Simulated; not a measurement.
The cell is ZnSnO3 (R3c) from a database of computed structures; cell and atoms were relaxed with r2SCAN. Space group R3c (No. 161), trigonal; a = 5.270 Å, c = 14.021 Å in the conventional setting, 11.24 Å³ an atom. Around Zn lie 6 O at 1.99–2.33 Å; around Sn lie 6 O at 2.04–2.10 Å; around O lie 2 Zn at 1.99–2.33 Å and 2 Sn at 2.04–2.10 Å.

4 runs of a PAW code on this cell differ in the functional (and in the settings that go with it). Levels are in eV from each run's valence top; v1 is the last filled band, c1 the first empty one.

Run A, mean stress -0.7 GPa (compression positive):
```tsv
point	v4	v3	v2	v1	c1	c2
Γ	-0.55	-0.44	0.00	0.00	3.85	8.53
T	-0.25	-0.25	-0.25	-0.25	7.12	7.12
H₂	-0.60	-0.60	-0.26	-0.26	7.94	7.94
```

Run B, mean stress -0.6 GPa (compression positive):
```tsv
point	v4	v3	v2	v1	c1	c2
Γ	-0.55	-0.45	0.00	0.00	3.14	7.78
T	-0.25	-0.25	-0.25	-0.25	6.36	6.36
H₂	-0.60	-0.60	-0.26	-0.26	7.16	7.16
```

Run C, mean stress 0.0 GPa (compression positive):
```tsv
point	v4	v3	v2	v1	c1	c2
Γ	-0.59	-0.58	0.00	0.00	2.00	6.54
T	-0.28	-0.28	-0.28	-0.28	5.11	5.11
H₂	-0.65	-0.65	-0.27	-0.27	5.86	5.86
```

Run D, mean stress +7.7 GPa (compression positive):
```tsv
point	v4	v3	v2	v1	c1	c2
Γ	-0.56	-0.56	0.00	0.00	1.41	5.83
T	-0.27	-0.27	-0.27	-0.27	4.47	4.47
H₂	-0.64	-0.64	-0.26	-0.26	5.17	5.17
```

Q: Match the runs to PBE, r2SCAN, HSE06, PBE0.

A: A is PBE0, B is HSE06, C is r2SCAN, D is PBE. In order of the gap: PBE 1.41, r2SCAN 2.00, HSE06 3.14, PBE0 3.85 eV. The stress vanishes for r2SCAN, which relaxed the cell.

No spin polarisation and no zero-point or thermal motion.

Spin-orbit coupling is left out, which matters wherever the heavy atoms make up the band edges.

The program warns that its thresholds are loose for a hybrid's stress.

The meshes of the hybrids are coarse, so their gaps aren't converged to the digits shown.

Wall time of the runs with 10 atoms in the input: PBE band structure, 22 s; r2SCAN single point, 28 s; PBE relaxation, 2 min; r2SCAN relaxation, 3.1 min; PBE0 single point, 7 min; HSE06 single point, 10 min. They ran on 4 threads of Intel Xeon at 2.5 GHz (Skylake/Cascade Lake). Launch command: `dft run input.yaml --threads 4 --pin off --max-ram 6451MiB --backend cpu --events-out ev --progress --plain --runs-dir out`. Each time covers all that its run computed. The hosts were shared with other jobs. The program was a development build.
